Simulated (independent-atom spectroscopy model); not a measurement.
## Neutron scattering length density of ZnCu₂GeS₄

Material: ZnCu₂GeS₄, density 4.443 g/cm³ (from a DFT-relaxed cell). Computed from tabulated neutron scattering lengths and cross sections; absorption goes as the wavelength, and magnetic scattering is left out.

Wavelength 1 Å.

| Item | Value |
| --- | --- |
| Scattering length density | 2.77 × 10⁻⁶ Å⁻² |
| Critical q | 0.0118 Å⁻¹ |
| Absorption coefficient | 0.0491 cm⁻¹ |
| Incoherent coefficient | 0.00942 cm⁻¹ |
| N × coherent cross section (no crystal structure) | 0.214 cm⁻¹ |
| 1/e length, absorption and incoherent | 171 mm |
| X-ray scattering length density at Cu Kα (rₑNΣf₁, Henke) | 34.3 × 10⁻⁶ Å⁻² |
